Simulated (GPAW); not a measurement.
TiPd2: single point with PBEsol

Crystal: TiPd2.

```
CELL_PARAMETERS angstrom
-1.63740 1.63740 4.38823
1.63740 -1.63740 4.38823
1.63740 1.63740 -4.38823
ATOMIC_POSITIONS crystal
Pd 0.36126 0.34277 0.00912
Pd 0.65378 0.66167 0.00824
Ti 0.98904 0.99732 0.99809
```

The cell comes from a database or a generator and needn't be the stable form of this composition.

The cell isn't the ideal one: atoms moved at random, drawn with an rms of 0.05 Å.

| Property | Result |
| --- | --- |
| Program | GPAW 26.7.0 |
| Task | single point |
| Functional | PBEsol |
| Potentials or basis | PAW data sets generated in the run's folder for this functional |
| Cutoff | 600 eV |
| Basis | pw |
| k mesh | 11 × 11 × 11 |
| Occupations | fermi-dirac, width 0.05 eV |
| Spin | no spin polarisation |

```json
{
 "Pressure": "-7.0 GPa",
 "Largest force": "0.681 eV/Å",
 "Band gap on the k mesh": "none (metal or under the smearing width)"
}
```

Forces in eV/Å, atoms in the order of the input:
```
Pd   0.131 -0.235 -0.626
Pd  -0.093  0.024  0.322
Ti  -0.037  0.211  0.304
```

Stress tensor (GPa, compression positive):
```
-7.43 -0.11  0.07
-0.11 -7.46  0.00
 0.07  0.00 -6.01
```

Levels at points of the mesh, in eV from the Fermi level:
```csv
k point,band 18,band 19,band 20,band 21,band 22,band 23,band 24,band 25,band 26,band 27
"(0.00, 0.00, 0.00)",-2.55,-2.41,-2.40,-1.55,-0.61,0.85,0.91,1.03,2.18,4.81
```

Wall time 2.6 min on 4 MPI ranks on AMD EPYC 9R45 96-Core Processor (Zen 5), on a shared host, peak memory 0.43 GiB a rank.

Caveat: the program warned that so skewed a cell can give wrong results.
